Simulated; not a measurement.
LuH2:

```
Lu H
1.0
     0.00000    2.51650    2.51650
     2.51650    0.00000    2.51650
     2.51650    2.51650    0.00000
Lu H
1 2
Direct
  0.00000 0.00000 0.00000
  0.75000 0.75000 0.75000
  0.25000 0.25000 0.25000
```

* Program: an electronic-structure code
* Task: single point
* Functional: PBE
* Potentials or basis: all-electron LAPW, scalar-relativistic
* Cutoff: 259 eV (chosen from the basis error)
* Basis error allowed: 0.001 eV/atom
* k mesh: 9 × 9 × 9
* Occupations: fermi-dirac, width 0.05 eV
* Spin: no spin polarisation

On this cell: pressure -0.7 GPa; largest force zero by symmetry; band gap on the k mesh none (metal or under the smearing width).

The same run follows on a disturbed copy (atoms moved at random, drawn with an rms of 0.05 Å):

```xyz
3
Lattice="0.0000 2.5165 2.5165 2.5165 0.0000 2.5165 2.5165 2.5165 0.0000" Properties=species:S:1:pos:R:3 pbc="T T T"
Lu    0.0252    0.0157   -0.0388
H     3.7853    3.8349    3.7442
H     1.2913    1.2132    1.2539
```

**Question.** What does the disturbed cell give?

**Answer.** The energy (extrapolated to zero smearing) moves by +5.7 meV/atom; pressure -0.6 GPa; largest force 0.332 eV/Å; band gap on the k mesh none (metal or under the smearing width).

Forces on the atoms (eV/Å):
```
Lu   0.005 -0.057  0.137
H    0.065 -0.235  0.005
H   -0.070  0.292 -0.142
```

Stress tensor (GPa, compression positive):
```
-0.54 -0.46  1.70
-0.46 -0.62 -0.43
 1.70 -0.43 -0.56
```

Run times: of two timed runs behind this (PBE single point; inputs of 3 atoms), the shorter took 4.3 s of wall time and the longer 63 s, on 2 threads of Arm Neoverse V2. Launch command: `dft run input.yaml --threads 2 --pin off --max-ram 6144MiB --backend cpu --events-out ev --progress --plain --runs-dir out`. The hosts were shared, so the times are rough. The program was a development build.
